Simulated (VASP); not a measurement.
# Ni: energy and pressure at two fixed cells, by functional

Ni, C2/m (no. 12), 1 atom in the cell.

| Functional | Energy of the cell in POSCAR.step1 less that of the cell in POSCAR.step2 (eV/atom) | Pressure on the cell in POSCAR.step2 (GPa) | Gap of the cell in POSCAR.step2 on the mesh (eV) | Moment (μB/cell) |
|---|---|---|---|---|
| LDA, Barth-Hedin spin interpolation | 0.0329 | -13.8 | 0.00 | 0.62 |
| LDA, Vosko-Wilk-Nusair spin interpolation | 0.0329 | -13.8 | 0.00 | 0.63 |
| PW91, Barth-Hedin spin interpolation | -0.0017 | 3.9 | 0.00 | 0.63 |
| PW91, Vosko-Wilk-Nusair spin interpolation | -0.0018 | 3.9 | 0.00 | 0.63 |

Limits: Only one ferromagnetic start was run, so another order may lie lower, and runs that end with different moments don't compare functionals or settings alone.

## Input of the first row

INCAR:
```
  ALGO = Normal
  EDIFF = 1E-7
  ENCUT = 520
  GGA = CA
  GGA_COMPAT = False
  ISIF = 2
  ISMEAR = 1
  ISPIN = 2
  LASPH = True
  LCHARG = False
  LMAXMIX = 4
  LORBIT = 11
  LREAL = False
  LWAVE = False
  MAGMOM = 1
  NBANDS = 15
  NELM = 150
  PREC = Accurate
  SIGMA = 0.1
  VOSKOWN = 0
```

KPOINTS:
```
k-points
0
Gamma
  15 15 15
```

POSCAR.step1:
```
Ni
1.0
    0.0000000000      1.7547777443      1.7547777443
    1.7547777443      0.0000000000      1.7547777443
    1.7898732992      1.7898732992      0.0000000000
Ni
1
Direct
    0.0000000000      0.0000000000      0.0000000000
```

POSCAR.step2:
```
Ni
1.0
    0.0000000000      1.7375729330      1.7375729330
    1.7375729330      0.0000000000      1.7375729330
    1.7723243917      1.7723243917      0.0000000000
Ni
1
Direct
    0.0000000000      0.0000000000      0.0000000000
```

Commands (each step's output is kept before the next begins):
```
cat potpaw_LDA.64/Ni/POTCAR > POTCAR
cp POSCAR.step1 POSCAR
mpirun -np 1 vasp_std > vasp.out
rm WAVECAR CHG
cp POSCAR.step2 POSCAR
mpirun -np 1 vasp_std > vasp.out
```

Changes of the last row against the first:
```
(all steps)
- GGA = CA
- VOSKOWN = 0
+ GGA = 91
+ VOSKOWN = 1
- cat potpaw_LDA.64/Ni/POTCAR > POTCAR
+ cat potpaw_PBE.64/Ni/POTCAR > POTCAR
```

VASP 6.6.1 took 725 s on 1 core (Intel Xeon Platinum 8124M @ 3.00GHz (Skylake/Cascade Lake)), a shared host.
